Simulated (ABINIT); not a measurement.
Set up this calculation in ABINIT 10.8.3 (patched build), as the native input.

| Quantity | Value |
| --- | --- |
| Task | single point |
| Functional | PBE |
| Potentials or basis | JTH PAW PBE v2.0 |
| Cutoff | 707 eV |
| k mesh | 11 × 11 × 11 |
| Occupations | fermi-dirac, width 0.05 eV |
| Spin | no spin polarisation |
| Fine-grid cutoff | 1306.15 eV |

The structure of CuPd lies in POSCAR:

```
CuPd
1.0
    1.3545766000      0.7820651700      4.2189548000
   -1.3545766000      0.7820651700      4.2189548000
    0.0000000000     -1.5641303300      4.2189548000
Cu Pd
1 1
Direct
    0.9035475300      0.9576005900      0.2272969700  Cu
    0.5964524700      0.5423994100      0.2727030300  Pd
```

The cell comes from a database or a generator and needn't be the stable form of this composition.

These files were run (other wordings do the same):

run.abi

```
# Pseudopotentials
pp_dirpath "./"
pseudos "Cu.GGA_PBE-JTH.xml, Pd.GGA_PBE-JTH.xml"

# Structure
structure "poscar:POSCAR"
natom 2
chkprim 0
chksymtnons 0
tolsym 1.0e-6

# Plane-wave basis
ecut 26.0
pawecutdg 48.0
pawxcdev 0
pawovlp -1

# k points
kptopt 1
ngkpt 11 11 11
nshiftk 1
shiftk 0.0 0.0 0.0

# Exchange and correlation
ixc 11

# Bands and occupations
nband 23
occopt 3
tsmear 0.05 eV

# SCF cycle
nstep 100
tolvrs 1.0e-9

# Output
iomode 3
prtwf 0
prtden 0
prteig 0
prtebands 0
enunit 2
```

Potentials or basis: JTH PAW PBE v2.0.

The run is started by

```bash
$ abinit run.abi > log 2>&1
```

Results of the run:

| Quantity | Value |
| --- | --- |
| Pressure | 102.5 GPa |
| Largest force | 20.292 eV/Å |
| Band gap on the k mesh | none (metal or under the smearing width) |

Caveat: the atomic spheres overlap; the pressure on the cell as given is tens of GPa; forces of over 1 eV/Å show positions far from the minimum, so gaps and moduli don't describe the material at rest.

Run time: 45 min on 1 thread of Arm Neoverse V1, on a shared host, peak memory 0.65 GiB.
